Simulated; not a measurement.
A crystal relaxed with r2SCAN has space group R-3m:H (No. 166) and a = 3.999 Å, c = 24.101 Å.

```json
{"atom": "Xx", "site": "3a", "x": "0.0000", "y": "0.0000", "z": "0.0000"}
{"atom": "Lu", "site": "3b", "x": "0.6667", "y": "0.3333", "z": "0.8333"}
{"atom": "S", "site": "6c", "x": "0.0000", "y": "0.0000", "z": "0.7738"}
```

The r2SCAN gap is indirect, 2.43 eV (Γ to F), below the direct gap of 3.14 eV at F. The PBE gap is indirect, 2.06 eV (Γ to F), below the direct gap of 2.76 eV at F. Meshes: r2SCAN 8×8×8, PBE 8×8×8.

Question: Which element is Xx?
A. Rb
B. H
C. K
D. Cs

Answer: D. Xx is Cs: CsLuS2 (R-3m) from a database of computed structures. Cs is surrounded by 6 S at 3.46 Å; Lu is surrounded by 6 S at 2.72 Å; S is surrounded by 3 Lu at 2.72 Å and 3 Cs at 3.46 Å.

No spin polarisation and no zero-point or thermal motion.

Spin-orbit coupling is left out.

Cost: 5 timed runs behind this (inputs of 4 atoms) took 17 to 64 s of wall time each (median 26 s), on 2 threads of Arm Neoverse N1. The hosts were shared with other jobs. The program was a development build.
